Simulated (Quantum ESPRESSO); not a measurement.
# CsPbCl3 (Pm-3m) in Quantum ESPRESSO: equation of state, part 2 of 2

Quantum ESPRESSO 7.5. The steps go on from the part before.

## Step 6: Single point, PBE, 35.92 Å³/atom

The input, pw.in:

```
&CONTROL
  calculation = 'scf'
  prefix = 'pwscf'
  outdir = './tmp'
  pseudo_dir = './pseudo'
  tprnfor = .true.
  tstress = .true.
  disk_io = 'nowf'
/
&SYSTEM
  ibrav = 0
  nat = 5
  ntyp = 3
  ecutwfc = 55
  ecutrho = 440
  nbnd = 31
  occupations = 'smearing'
  smearing = 'fd'
  degauss = 0.00367493
/
&ELECTRONS
  conv_thr = 1d-09
  electron_maxstep = 120
  mixing_beta = 0.5
/
ATOMIC_SPECIES
Pb   207.2000 Pb.pbe-dn-kjpaw_psl.0.2.2.UPF
Cs   132.9055 Cs_pbe_v1.uspp.F.UPF
Cl    35.4500 cl_pbe_v1.4.uspp.F.UPF
CELL_PARAMETERS angstrom
   5.6421202871    0.0000000000    0.0000000000
   0.0000000000    5.6421202871    0.0000000000
   0.0000000000    0.0000000000    5.6421202871
ATOMIC_POSITIONS crystal
Pb     0.5000000000    0.5000000000    0.5000000000
Cs     0.0000000000    0.0000000000    0.0000000000
Cl     0.5000000000    0.0000000000    0.5000000000
Cl     0.0000000000    0.5000000000    0.5000000000
Cl     0.5000000000    0.5000000000    0.0000000000
K_POINTS automatic
5 5 5 0 0 0
```

Potentials or basis: SSSP 1.3 efficiency PBE.

On the command line:

```sh
$ OMP_NUM_THREADS=1 mpirun -n 2 pw.x -nk 2 -in pw.in > pw.out
```

pw.out:

```text
This program is part of the open-source Quantum ESPRESSO suite
     for quantum simulation of materials; please cite
         "P. Giannozzi et al., J. Phys.:Condens. Matter 21 395502 (2009);
         "P. Giannozzi et al., J. Phys.:Condens. Matter 29 465901 (2017);
         "P. Giannozzi et al., J. Chem. Phys. 152 154105 (2020);
     in publications or presentations arising from this work. More details at

     file Pb.pbe-dn-kjpaw_psl.0.2.2.UPF: wavefunction(s)  6S renormalized
     Message from routine setup:
     using ibrav=0 with symmetry is DISCOURAGED, use correct ibrav instead
[... 6 lines left out ...]
     --------------------
     sticks:   dense  smooth     PW     G-vecs:    dense   smooth      PW
     Sum        3985    1993    553               189047    66875    9795

     Using Slab Decomposition

     bravais-lattice index     =            0
     lattice parameter (alat)  =      10.6621  a.u.
     unit-cell volume          =    1212.0586 (a.u.)^3
     number of atoms/cell      =            5
     number of atomic types    =            3
     number of electrons       =        44.00
     number of Kohn-Sham states=           31
     kinetic-energy cutoff     =      55.0000  Ry
     charge density cutoff     =     440.0000  Ry
     scf convergence threshold =      1.0E-09
     mixing beta               =       0.5000
     number of iterations used =            8  plain     mixing
     Exchange-correlation=  SLA  PW   PBX  PBC
                           (   1   4   3   4   0   0   0)

     celldm(1)=  10.662062  celldm(2)=   0.000000  celldm(3)=   0.000000
     celldm(4)=   0.000000  celldm(5)=   0.000000  celldm(6)=   0.000000

     crystal axes: (cart. coord. in units of alat)
               a(1) = (   1.000000   0.000000   0.000000 )
               a(2) = (   0.000000   1.000000   0.000000 )
[... 182 lines left out ...]

     negative rho (up, down):  4.478E-02 0.000E+00

     End of self-consistent calculation

          k = 0.0000 0.0000 0.0000 (  8385 PWs)   bands (ev):

   -17.3843 -12.8465 -12.8465 -12.6304 -12.6304 -12.6304 -11.1073 -10.2933
   -10.2933  -4.1808  -4.1808  -4.1808  -2.7005  -0.6045  -0.6045  -0.6045
     1.3919   1.3919   1.3919   1.4916   1.4916   1.4916   7.3238   8.3046
     8.3046   9.2051   9.2051   9.2051  10.0290  10.0290  10.0290
[... 59 lines left out ...]
   -17.3797 -12.7069 -12.7069 -12.6328 -12.6328 -12.6328 -10.7464 -10.6616
   -10.6616  -4.8412  -4.2211  -4.2211  -4.2097   0.7946   0.8547   0.8547
     1.0391   1.0391   1.7265   1.7265   1.7590   3.2988   6.3042   6.3042
     6.4605   9.1848   9.6600   9.6600   9.6670  10.5413  10.5413

     the Fermi energy is     4.8161 ev

!    total energy              =   -1034.05619245 Ry
     estimated scf accuracy    <          5.1E-10 Ry
     smearing contrib. (-TS)   =      -0.00000000 Ry
     internal energy E=F+TS    =   -1034.05619245 Ry

     The total energy is F=E-TS. E is the sum of the following terms:
     one-electron contribution =    -100.25266769 Ry
     hartree contribution      =      71.43616636 Ry
     xc contribution           =    -103.00644733 Ry
     ewald contribution        =    -173.79045836 Ry
     one-center paw contrib.   =    -728.44278543 Ry

     convergence has been achieved in  10 iterations

     negative rho (up, down):  4.478E-02 0.000E+00

     Forces acting on atoms (cartesian axes, Ry/au):

     atom    1 type  1   force =     0.00000000    0.00000000    0.00000000
     atom    2 type  2   force =     0.00000000    0.00000000    0.00000000
     atom    3 type  3   force =     0.00000000    0.00000000    0.00000000
     atom    4 type  3   force =     0.00000000    0.00000000    0.00000000
     atom    5 type  3   force =     0.00000000    0.00000000    0.00000000

     Total force =     0.000000     Total SCF correction =     0.000000

     Computing stress (Cartesian axis) and pressure

     negative rho (up, down):  4.478E-02 0.000E+00
          total   stress  (Ry/bohr**3)                   (kbar)     P=       11.50
   0.00007820   0.00000000   0.00000000           11.50        0.00        0.00
   0.00000000   0.00007820   0.00000000            0.00       11.50        0.00
   0.00000000   0.00000000   0.00007820            0.00        0.00       11.50

=------------------------------------------------------------------------------=
   JOB DONE.
=------------------------------------------------------------------------------=
```

Wall time 33 s (2 MPI ranks of AMD EPYC 9R45 (Zen 5), shared host); peak memory 0.92 GiB.

What came out:

- Free energy: -14069.0512 eV
- Pressure: 1.2 GPa
- Band gap on the k mesh: 3.01 eV, direct

Caveat: spin-orbit coupling is left out, which as a rule narrows the gap of such compounds by several tenths of an eV; an odd mesh through Γ misses points on the zone boundary, where band edges often lie.

## Step 7: Single point, PBE, 36.63 Å³/atom

Changes to pw.in since step 6:

```diff
@@ -30,5 +30,5 @@
 CELL_PARAMETERS angstrom
-   5.6421202871    0.0000000000    0.0000000000
-   0.0000000000    5.6421202871    0.0000000000
-   0.0000000000    0.0000000000    5.6421202871
+   5.6787584584    0.0000000000    0.0000000000
+   0.0000000000    5.6787584584    0.0000000000
+   0.0000000000    0.0000000000    5.6787584584
 ATOMIC_POSITIONS crystal
```

On the command line:

```sh
$ OMP_NUM_THREADS=1 mpirun -n 2 pw.x -nk 2 -in pw.in > pw.out
```

Run time: 38 s. Hardware: 2 MPI ranks of AMD EPYC 9R45 (Zen 5), shared host; peak memory 0.92 GiB.

The run converged. Its results:

```
Free energy            : -14069.0717 eV
Pressure               : 0.6 GPa
Band gap on the k mesh : 3.04 eV, direct
```

Caveat: spin-orbit coupling is left out, which as a rule narrows the gap of such compounds by several tenths of an eV; an odd mesh through Γ misses points on the zone boundary, where band edges often lie.

## Step 8: Single point, PBE, 37.33 Å³/atom

Changes to pw.in since step 7:

```diff
@@ -30,5 +30,5 @@
 CELL_PARAMETERS angstrom
-   5.6787584584    0.0000000000    0.0000000000
-   0.0000000000    5.6787584584    0.0000000000
-   0.0000000000    0.0000000000    5.6787584584
+   5.7149298697    0.0000000000    0.0000000000
+   0.0000000000    5.7149298697    0.0000000000
+   0.0000000000    0.0000000000    5.7149298697
 ATOMIC_POSITIONS crystal
```

On the command line:

```sh
$ OMP_NUM_THREADS=1 mpirun -n 2 pw.x -nk 2 -in pw.in > pw.out
```

Wall time 39 s (2 MPI ranks of AMD EPYC 9R45 (Zen 5), shared host); peak memory 0.92 GiB.

Results (log left out):

| Property | Result |
| --- | --- |
| Free energy | -14069.0816 eV |
| Pressure | 0.2 GPa |
| Band gap on the k mesh | 3.08 eV, direct |

Caveat: spin-orbit coupling is left out, which as a rule narrows the gap of such compounds by several tenths of an eV; an odd mesh through Γ misses points on the zone boundary, where band edges often lie.

## Step 9: Equation of state, PBE

Potentials or basis: SSSP 1.3 efficiency PBE.

No new run: the results of the series are fitted here.

Results:

```yaml
Equilibrium_volume: "37.71 Å³/atom (rough: see the caveat)"
Bulk_modulus: 22 GPa (rough)
```

Energy against volume, from the lowest point:
| volume (Å³/atom) | energy (meV/atom) |
| --- | --- |
| 33.104 | 48.59 |
| 33.809 | 33.44 |
| 34.513 | 21.52 |
| 35.217 | 12.49 |
| 35.922 | 6.07 |
| 36.626 | 1.98 |
| 37.330 | 0.00 |

Caveat: the minimum lies near or beyond the end of the volumes run.
